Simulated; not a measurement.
A run of the program is set up as follows.

input.yaml

```yaml
crystal:
  lattice:
    - [0.0, 2.223, 2.223]
    - [2.223, 0.0, 2.223]
    - [2.223, 2.223, 0.0]
  atoms:
    - { symbol: Ta, position: [0.0, 0.0, 0.0] }
    - { symbol: C, position: [0.5, 0.5, 0.5] }
hamiltonian:
  xc: pbe
  pseudopotentials: { kind: paw }
kpoints:
  mp_grid: { grid: [10, 10, 10] }
scf:
  occupations: { method: gaussian, width: 0.019 }
output:
  forces: true
  stress: true
  eigenvalues: true
```

Potentials or basis: built-in PAW.

Command:

```console
$ dft run input.yaml --threads 2 --pin off --max-ram 5632MiB --backend cpu --events-out ev --progress --plain --runs-dir out
```

Task: What does it give for the pressure?

Result: 6.6 GPa.

Task: Predict the band gap on the k mesh.

Result: None (metal or under the smearing width).

Caveat: the pressure holds a Pulay correction of +0.3 GPa for the finite cutoff. Spin-orbit coupling is left out, which matters for the levels of Ta.

The PBE single point behind this (2 atoms in its input) took 0.42 s on 2 threads of Intel Xeon 6975P-C (Granite Rapids), with a peak memory of 0.34 GiB. The host was shared, and the program was a development build.
